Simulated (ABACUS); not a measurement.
# LaN (P4/nmm) in ABACUS: reference runs

How does LaN come out in PBEsol? The cell is run as given and disturbed.

Program: ABACUS 3.10.1. These are calculated values, not measurements. Logs are shortened: lines on timing, memory, paths and dates and some standing lists are left out, and cuts for length are marked.

**1. The crystal as given**

It takes space group P4/nmm (No. 129, tetragonal). Conventional cell: a = 4.458 Å, b = 4.458 Å, c = 3.756 Å, α = 90.00°, β = 90.00°, γ = 90.00°. Around La (site symmetry 4mm) lie 4 N at 2.44 Å. N (site symmetry -4m2) has 4 La at 2.44 Å as nearest neighbours.

The cell comes from a database or a generator and needn't be the stable form of this composition.

**2. Single point, PBEsol**

File INPUT:

```
INPUT_PARAMETERS
suffix              LaN
calculation         scf
basis_type          pw
pseudo_dir          ./
symmetry            1
dft_functional      pbesol
ecutwfc             111
pseudo_rcut         7
nspin               1
nbands              20
ks_solver           dav
smearing_method     fd
smearing_sigma      0.00367493
scf_thr             1e-08
scf_nmax            100
mixing_type         broyden
mixing_beta         0.7
cal_force           1
cal_stress          1
out_chg             1
out_pot             2
out_elf             1
```

File STRU:

```
ATOMIC_SPECIES
La 138.9055 La.upf
N 14.0070 N.upf

LATTICE_CONSTANT
1.8897261246

LATTICE_VECTORS
4.4584850000 0.0000000000 0.0000000000
0.0000000000 4.4584850000 0.0000000000
0.0000000000 0.0000000000 3.7561090000

ATOMIC_POSITIONS
Direct

La
0.0
2
0.0000000000 0.5000000000 0.7385100000 1 1 1
0.5000000000 0.0000000000 0.2614900000 1 1 1

N
0.0
2
0.0000000000 0.0000000000 0.0000000000 1 1 1
0.5000000000 0.5000000000 0.0000000000 1 1 1
```

File KPT:

```
K_POINTS
0
Gamma
6 6 7 0 0 0
```

Potentials or basis: PseudoDojo NC SR 0.4.1 PBEsol standard, plane waves.

The run is started by

```
$ OMP_NUM_THREADS=1 mpirun -np 4 abacus > log
```

running log:

```text
ABACUS v3.10.1

               Atomic-orbital Based Ab-initio Computation at UStc

 ------------------------------------------------------------------------------------

 READING GENERAL INFORMATION
                           global_out_dir = OUT.LaN/
                           global_in_card = INPUT
                               pseudo_dir = ./
                              orbital_dir =
                                    DSIZE = 4
                                    GSIZE = 1

 READING UNITCELL INFORMATION
                                    ntype = 2
                  lattice constant (Bohr) = 1.88973
              lattice constant (Angstrom) = 1

 READING ATOM TYPE 1
                               atom label = La
                      L=0, number of zeta = 1
                      L=1, number of zeta = 1
                      L=2, number of zeta = 1
             number of atom for this type = 2

 READING ATOM TYPE 2
                               atom label = N
                      L=0, number of zeta = 1
                      L=1, number of zeta = 1
                      L=2, number of zeta = 1
             number of atom for this type = 2

                        TOTAL ATOM NUMBER = 4
DIRECT COORDINATES
    atom                   x                   y                   z     mag                  vx                  vy                  vz
taud_La1            0.0000000000        0.5000000000        0.7385100000  0.0000        0.0000000000        0.0000000000        0.0000000000
taud_La2            0.5000000000        0.0000000000        0.2614900000  0.0000        0.0000000000        0.0000000000        0.0000000000
taud_N1            0.0000000000        0.0000000000        0.0000000000  0.0000        0.0000000000        0.0000000000        0.0000000000
taud_N2            0.5000000000        0.5000000000        0.0000000000  0.0000        0.0000000000        0.0000000000        0.0000000000

                          Volume (Bohr^3) = 503.859
                             Volume (A^3) = 74.6642

 Lattice vectors: (Cartesian coordinate: in unit of a_0)
             +4.45848                  +0                  +0
                   +0            +4.45848                  +0
                   +0                  +0            +3.75611
 Reciprocal vectors: (Cartesian coordinate: in unit of 2 pi/a_0)
            +0.224291                  -0                  +0
                   -0           +0.224291                  -0
                   +0                  -0           +0.266233
 The esolver type has been set to : ksdft_pw

                PAO radial cut off (Bohr) = 7

 Read in pseudopotential file is La.upf
                     pseudopotential type = NC
          exchange-correlation functional = PBESOL
                 nonlocal core correction = 1
                        valence electrons = 11
                                     lmax = 3
                           number of zeta = 4
                     number of projectors = 8
                           L of projector = 0
                           L of projector = 0
                           L of projector = 1
                           L of projector = 1
                           L of projector = 2
                           L of projector = 2
                           L of projector = 3
                           L of projector = 3
                PAO radial cut off (Bohr) = 7

 Read in pseudopotential file is N.upf
                     pseudopotential type = NC
          exchange-correlation functional = PBESOL
                 nonlocal core correction = 1
                        valence electrons = 5
                                     lmax = 1
                           number of zeta = 2
                     number of projectors = 4
                           L of projector = 0
                           L of projector = 0
                           L of projector = 1
                           L of projector = 1
     initial pseudo atomic orbital number = 28

 SETUP THE ELECTRONS NUMBER
            electron number of element La = 11
      total electron number of element La = 22
             electron number of element N = 5
       total electron number of element N = 10
            AUTOSET number of electrons:  = 32
                           occupied bands = 16
                                   NBANDS = 20
                                   NLOCAL = 36

%%%%%%%%%%%%%%%%%%%%%%%%%%%%%%%%%%%%%%%%%%%%%%%%%%%%%%%%%%%%%%%%%%%%%%%%%%%%%%%%%%%%%%%%%%%%%%%%%%%%%%%%%%
 Warning: the number of valence electrons in pseudopotential > 3 for La: [Xe] 5d1 6s2
 Pseudopotentials with additional electrons can yield (more) accurate outcomes, but may be less efficient.
 If you're confident that your chosen pseudopotential is appropriate, you can safely ignore this warning.
[... 71 lines left out ...]
 SETUP K-POINTS
                                    nspin = 1
                   Input type of k points = Monkhorst-Pack(Gamma)
                                   nkstot = 252
                       right hand lattice = 1
(for reciprocal lattice: )
                             BRAVAIS TYPE = 5
                     BRAVAIS LATTICE NAME = 05. Tetrogonal P (simple)
                                    ibrav = 5
                       right hand lattice = 1
(for k-lattice: )
                             BRAVAIS TYPE = 5
                     BRAVAIS LATTICE NAME = 05. Tetrogonal P (simple)
                                    ibrav = 5
                       right hand lattice = 1
                        ROTATION MATRICES = 16
                               nkstot_ibz = 40
K-POINTS REDUCTION ACCORDING TO SYMMETRY
     IBZ    DIRECT_X    DIRECT_Y    DIRECT_Z  WEIGHT  ibz2bz
       1  0.00000000  0.00000000  0.00000000  0.0040       0
       2  0.16666667  0.00000000  0.00000000  0.0159       1
       3  0.33333333  0.00000000  0.00000000  0.0159       2
       4  0.50000000  0.00000000  0.00000000  0.0079       3
       5  0.16666667  0.16666667  0.00000000  0.0159       7
       6  0.33333333  0.16666667  0.00000000  0.0317       8
[... 22 lines left out ...]
      29  0.50000000  0.33333333  0.28571429  0.0317      87
      30  0.50000000  0.50000000  0.28571429  0.0079      93
[... 10 further k points ...]

                               nkstot now = 40
[... K-POINTS DIRECT COORDINATES: 40 rows ...]

           k-point number in this process = 40
       minimum distributed K point number = 40
[... stars of the k points ...]

[... K-POINTS CARTESIAN COORDINATES: 40 rows ...]

[... K-POINTS DIRECT COORDINATES: 40 rows ...]

 SETUP PLANE WAVES FOR WAVE FUNCTIONS
     energy cutoff for wavefunc (unit:Ry) = 111
              fft grid for wave functions = [ 60, 60, 48 ]
                    number of plane waves = 11905
                         number of sticks = 697

 PARALLEL PW FOR WAVE FUNCTIONS
     PROC   COLUMNS(POT)             PW
        1            174           2976
        2            174           2976
        3            175           2977
        4            174           2976
 --------------- sum -------------------
        4            697          11905

 SETUP NONLOCAL PSEUDOPOTENTIALS IN PLANE WAVE BASIS
 La non-local projectors:
 projector 1 L=0
 projector 2 L=0
 projector 3 L=1
 projector 4 L=1
 projector 5 L=2
 projector 6 L=2
 projector 7 L=3
 projector 8 L=3
 N non-local projectors:
 projector 1 L=0
 projector 2 L=0
 projector 3 L=1
 projector 4 L=1
      TOTAL NUMBER OF NONLOCAL PROJECTORS = 80

 Init Non-Local PseudoPotential table :
 Init Non-Local-Pseudopotential done.

                                     npwx = 2520

 Make real space PAO into reciprocal space.
       max mesh points in Pseudopotential = 701
     dq(describe PAO in reciprocal space) = 0.01
                                    max q = 1269

 number of pseudo atomic orbitals for La is 4
WARNING: norm of atomic wavefunction # 2 of atomic type La is 0.999998, renormalized
WARNING: norm of atomic wavefunction # 3 of atomic type La is 0.993414, renormalized
WARNING: norm of atomic wavefunction # 4 of atomic type La is 0.969023, renormalized

 number of pseudo atomic orbitals for N is 2
WARNING: norm of atomic wavefunction # 2 of atomic type N is 0.999902, renormalized

 -------------------------------------------
 SELF-CONSISTENT
 -------------------------------------------
                                 init_chg = atomic

 PW ALGORITHM --------------- ION=   1  ELEC=   1--------------------------------

 Density error is 1.93521056246
                          Error Threshold = 0.01
----------------------------------------------------------
     Energy           Rydberg                 eV
----------------------------------------------------------
 E_KohnSham     -181.1915433680      -2465.2374192191
 E_Harris       -176.7388923158      -2404.6559937038
 E_Fermi        0.7843009912         10.6709624268
----------------------------------------------------------
[... 99 lines left out ...]
 Density error is 1.27623560255e-09
                          Error Threshold = 4.66914149359e-11
----------------------------------------------------------
     Energy           Rydberg                 eV
----------------------------------------------------------
 E_KohnSham     -182.1720059171      -2478.5772965618
 E_KS(sigma->0) -182.1720059169      -2478.5772965601
 E_Harris       -182.1719323737      -2478.5762959533
 E_band         0.6242673304         8.4935927680
 E_one_elec     -2.5400436071        -34.5590662252
 E_Hartree      20.8709596509        283.9639739809
 E_xc           -45.5815376103       -620.1686351017
 E_Ewald        -154.9213843503      -2107.8135692124
 E_entropy(-TS) -0.0000000003        -0.0000000035
 E_descf        0.0000000000         0.0000000000
 E_exx          0.0000000000         0.0000000000
 E_Fermi        0.9289585507         12.6391294956
----------------------------------------------------------

 charge density convergence is achieved
 final etot is -2478.5772966 eV
 EFERMI = 12.639129496 eV
The vacuum level is 10.745785364 eV

 STATE ENERGY(eV) AND OCCUPATIONS    NSPIN == 1
 1/40 kpoint (Cartesian) = 0.0000 0.0000 0.0000 (2501 pws)
       1       -19.4768     0.00793651
       2       -19.0734     0.00793651
       3       -3.79210     0.00793651
       4       -3.79210     0.00793651
       5       -3.64162     0.00793651
       6       -2.58518     0.00793651
[... 122 lines left out ...]
      19        14.3706    5.80045e-17
      20        14.6483    2.24695e-19

[... levels at 34 further k points ...]

------------------------------------------------------------------------------------------
 TOTAL-FORCE (eV/Angstrom)
------------------------------------------------------------------------------------------
                       La1         0.0000000000         0.0000000000         0.1671091863
                       La2         0.0000000000         0.0000000000        -0.1671091863
                        N1         0.0000000000         0.0000000000         0.0000000000
                        N2         0.0000000000         0.0000000000         0.0000000000
------------------------------------------------------------------------------------------

----------------------------------------------------------------
 TOTAL-STRESS (KBAR)
----------------------------------------------------------------
       -47.7861725655         0.0000000000         0.0000000000
         0.0000000000       -47.7861725655        -0.0000000000
         0.0000000000         0.0000000000       -34.4755794259
----------------------------------------------------------------
 TOTAL-PRESSURE: -43.349308 KBAR

 --------------------------------------------
 !FINAL_ETOT_IS -2478.5772965618498347 eV
 --------------------------------------------
```

It took 53 s on 4 MPI ranks of Intel Xeon 6975P-C (Granite Rapids), shared host; peak memory 0.48 GiB.

What came out:

- Free energy: -2478.5773 eV
- Pressure: -4.3 GPa
- Largest force: 0.167 eV/Å
- Band gap on the k mesh: 1.64 eV, indirect (least direct gap 1.91 eV)

Forces on the atoms (eV/Å):
```
La   0.000  0.000  0.167
La   0.000  0.000 -0.167
N    0.000  0.000  0.000
N    0.000  0.000  0.000
```

Stress tensor (GPa, compression positive):
```
-4.78  0.00  0.00
 0.00 -4.78  0.00
 0.00  0.00 -3.45
```

Caveat: there are fewer bands than atomic start orbitals, so a level may be missed at k points of high symmetry; spin-orbit coupling is left out, which moves the levels of the heavy elements; an odd mesh through Γ misses points on the zone boundary, where band edges often lie.

(Part 1 of 2 ends here.)
